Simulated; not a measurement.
MnAu:

```
Au Mn
1.0
     3.18872    0.00000    0.00000
     0.00000    3.18872    0.00000
     0.00000    0.00000    3.30986
Au Mn
1 1
Direct
  0.00000 0.00000 0.00000
  0.50000 0.50000 0.50000
```

The cell comes from a database or a generator and needn't be the stable form of this composition.

Program: an electronic-structure code. Alike in all runs: task single point; potentials or basis all-electron LAPW, scalar-relativistic; spin collinear, ferromagnetic start; cell as given; k mesh 6 × 6 × 6; cutoff (eV) 248; smearing fermi-dirac 0.05 eV; basis error allowed 0.001 eV/atom.

Task: Order these runs on this cell by their pressure, lowest first.
A. level r2SCAN+U; U Au d U = 8 eV, Mn d U = 8 eV
B. level r2SCAN
C. level r2SCAN+U; U Au d U = 6 eV, Mn d U = 6 eV
D. level r2SCAN+U; U Au d U = 5 eV, Mn d U = 5 eV
E. level r2SCAN+U; U Au d U = 4 eV, Mn d U = 4 eV

Result: B (-1.3 GPa), E (7.5 GPa), D (9.6 GPa), C (12.0 GPa), A (15.0 GPa).

Caveats: the k mesh is thin for a metal, which can move the energy by tens of meV per atom; the magnetic state may not be the lowest (some runs); U is the effective U less J, on atomic orbitals that reach past the spheres (some runs); the U is typed as a test and isn't derived for this compound (some runs).

Wall time of the runs with 2 atoms in the input: r2SCAN+U single point (4 runs), 30 to 37 s each; r2SCAN single point, 31 s. They ran on 2 threads of Arm Neoverse V2. Launch command: `dft run input.yaml --threads 2 --pin off --max-ram 6144MiB --backend cpu --events-out ev --progress --plain --runs-dir out`. Each time covers all that its run computed. The hosts were shared, and the program was a development build.
